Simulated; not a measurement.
Field gradients at the nuclei in La₂Zr₂O₇

The cell is a computed structure from the Materials Project (it need not be an observed phase), taken as it stands.

```cif
data_La2Zr2O7
_symmetry_space_group_name_H-M 'Fd-3m:1'
_symmetry_Int_Tables_number 227
_cell_length_a 10.8070
_cell_length_b 10.8070
_cell_length_c 10.8070
_cell_angle_alpha 90.000
_cell_angle_beta 90.000
_cell_angle_gamma 90.000
loop_
_atom_site_label
_atom_site_type_symbol
_atom_site_symmetry_multiplicity
_atom_site_Wyckoff_symbol
_atom_site_fract_x
_atom_site_fract_y
_atom_site_fract_z
La La 16 c 0.3750 0.3750 0.1250
Zr Zr 16 d 0.3750 0.3750 0.6250
O9 O 8 a 0.7500 0.7500 0.2500
O11 O 48 f 0.2500 0.0431 0.7500
```

One atom of each set is listed; the run and its k-mesh use a cell of 22 atoms with edges of 7.64, 7.64, 7.64 Å.

Level of theory: DFT, r2SCAN, plane waves and PAW, scalar-relativistic, 500 eV cutoff, Γ-centred 4×4×4 k-points, Fermi–Dirac smearing 0.02 eV.

V_zz is the principal component of the electric field gradient with the largest magnitude, η = (V_xx − V_yy)/V_zz and C_Q = eQV_zz/h.

139La: I = 7/2, Q = 206.0 mb; ⁹¹Zr: I = 5/2, Q = -176.0 mb; ¹⁷O: I = 5/2, Q = -25.58 mb. Quadrupole moments are those of Pyykkö's year-2017 table.

```json
{"site": "La", "atoms": "4", "first shell": "8 O at 2.34–2.64 Å", "V_zz (10²¹ V/m²)": "-15.80", "η": "0.00", "C_Q (MHz)": "-78.7"}
{"site": "Zr", "atoms": "4", "first shell": "6 O at 2.11 Å", "V_zz (10²¹ V/m²)": "11.52", "η": "0.00", "C_Q (MHz)": "-49.0"}
{"site": "O9", "atoms": "2", "first shell": "4 La at 2.34 Å", "V_zz (10²¹ V/m²)": "0.00", "η": "–", "C_Q (MHz)": "0"}
{"site": "O11", "atoms": "12", "first shell": "2 Zr at 2.11 Å, angle 130°; also 2 La at 2.64 Å", "V_zz (10²¹ V/m²)": "1.96", "η": "0.90", "C_Q (MHz)": "-1.21"}
```

An axis of threefold or higher order runs through La and Zr, so V_zz lies along it and η is zero. O9 sits on a cubic site, where every gradient vanishes.

Without spin–orbit coupling (the program notes it for La and Zr) the gradients can shift by some per cent, and by up to a factor of two, as the program warns.

Run time: the run behind this (22 atoms in its input) took 62 s of wall time on one thread of Intel Xeon Platinum 8259CL (Skylake/Cascade Lake). Launch command: `dft run input.yaml --threads 1 --pin off --max-ram 2560MiB --backend cpu --events-out ev --progress --plain --runs-dir out`. The host was shared, and the program was a development build.
